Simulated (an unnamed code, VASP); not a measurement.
This is a calculation of AlAs for VASP 6.6.1.

INCAR

```
SYSTEM = AlAs
PREC = Accurate ; ENCUT = 520
EDIFF = 1E-7 ; ISMEAR = -1
SIGMA = 0.05 ; LREAL = .False.
LASPH = .True. ; NELM = 60
ALGO = Normal ; ISIF = 2
LWAVE = .False. ; LCHARG = .False.
GGA = PE ; NBANDS = 16
```

KPOINTS

```
Automatic mesh
0
Gamma
  8 8 4
  0 0 0
```

File POSCAR:

```
AlAs
1.0
    4.0289007454      0.0000000000      0.0000000000
   -2.0144503727      3.4891303948      0.0000000000
    0.0000000000      0.0000000000      6.6213678921
As Al
2 2
Direct
    0.6666666667      0.3333333333      0.8753170000
    0.3333333333      0.6666666667      0.3753170000
    0.6666666667      0.3333333333      0.5006830000
    0.3333333333      0.6666666667      0.0006830000
```

Potentials or basis: VASP PAW PBE potentials, release 64 (As, Al).

Command:

```sh
$ cat potpaw_PBE.64/As/POTCAR potpaw_PBE.64/Al/POTCAR > POTCAR
$ mpirun -np 1 vasp_std > vasp.out
```

Question: Translate it to the unnamed code. Potentials there: unnamed-code PAW.

Answer: As run (the cutoff follows the program's own potentials):

Contents of input.yaml:

```yaml
crystal:
  lattice:
    - [4.0289007454, 0.0, 0.0]
    - [-2.0144503727, 3.4891303948, 0.0]
    - [0.0, 0.0, 6.6213678921]
  atoms:
    - { symbol: As, position: [0.6666666667, 0.3333333333, 0.875317] }
    - { symbol: As, position: [0.3333333333, 0.6666666667, 0.375317] }
    - { symbol: Al, position: [0.6666666667, 0.3333333333, 0.500683] }
    - { symbol: Al, position: [0.3333333333, 0.6666666667, 0.000683] }
hamiltonian:
  xc: pbe
  pseudopotentials: { kind: paw }
kpoints:
  mp_grid: { grid: [8, 8, 4] }
scf:
  occupations: { method: fermi_dirac, width: 0.05 }
output:
  forces: true
  stress: true
  eigenvalues: true
```

Potentials or basis: unnamed-code PAW.

The run is started by

```sh
$ dft run input.yaml --threads 2 --pin off --max-ram 5120MiB --backend cpu --events-out ev --progress --plain --runs-dir out
```

Both were run:

|  | VASP | unnamed code | unnamed code less VASP |
| --- | --- | --- | --- |
| gap on the k mesh at the Fermi level (eV) | 1.72 | 1.73 | +0.007 |
| least direct gap on the mesh (eV) | 1.72 | 1.73 | +0.007 |
| pressure (GPa) | 0.8 | 0.7 | -0.16 |
| rms of the force components (eV/Å) | 0.004 | 0.003 | -0.0006 |

Atom by atom the forces differ by 0.001 eV/Å (rms over components). The two sets of potentials don't hold the same shells in valence.

A k mesh can miss the band edges.

Run times:

- unnamed code: 4.2 s of wall time on 2 threads of an Intel Xeon at 2.7 GHz, started by `dft run input.yaml --threads 2 --pin off --max-ram 5120MiB --backend cpu --events-out ev --progress --plain --runs-dir out`.

Each time is that of a single run on a host shared with other jobs, which can slow it. A time includes anything else that the run computed. The unnamed code was a development build. These times show the scale of the cost.
